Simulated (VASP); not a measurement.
Wanted: the native input for a VASP 6.6.1 run.

| Item | Value |
| --- | --- |
| Task | single point |
| Functional | PBE |
| Potentials or basis | VASP PAW PBE potentials, release 64 (Ta_pv, C, N) |
| Cutoff | 520 eV |
| k mesh | 14 × 14 × 10 |
| Occupations | gaussian, width 0.1 eV |
| Spin | no spin polarisation |
| Dipole correction | no |
| Further INCAR settings | ALGO = Fast; EDIFF = 1e-06; NBANDS = 24 |

The structure of Ta2CN lies in POSCAR:

```
Ta2CN
1.0
    3.1098128204      0.0000000000      0.0000000000
    0.0000000000      3.1098128204      0.0000000000
    0.0000000000      0.0000000000      4.4078336371
Ta C N
2 1 1
Direct
    0.0000000000      0.0000000000      0.0000000000
    0.5000000000      0.5000000000      0.5000000000
    0.0000000000      0.0000000000      0.5000000000
    0.5000000000      0.5000000000      0.0000000000
```

The cell comes from a database or a generator and needn't be the stable form of this composition.

One way to write it, as run:

INCAR

```
SYSTEM = Ta2CN
PREC = Accurate ; ENCUT = 520
EDIFF = 1E-6 ; ISMEAR = 0
SIGMA = 0.1 ; LREAL = .False.
LASPH = .True. ; NELM = 100
ALGO = Fast ; ISIF = 2
LWAVE = .False. ; LCHARG = .False.
GGA = PE ; NBANDS = 24
```

KPOINTS

```
regular mesh
0
Gamma
  14 14 10
  0 0 0
```

Potentials or basis: VASP PAW PBE potentials, release 64 (Ta_pv, C, N).

The run is started by

```console
$ cat potpaw_PBE.64/Ta_pv/POTCAR potpaw_PBE.64/C/POTCAR potpaw_PBE.64/N/POTCAR > POTCAR
$ mpirun -np 1 vasp_std > vasp.out
```

Results of the run:

| Property | Result |
| --- | --- |
| Pressure | 11.4 GPa |
| Band gap on the k mesh | none (metal or under the smearing width) |

Wall time 2.5 min on 1 thread of AMD EPYC 9R14 (Zen 4) (shared host), peak memory 0.28 GiB.
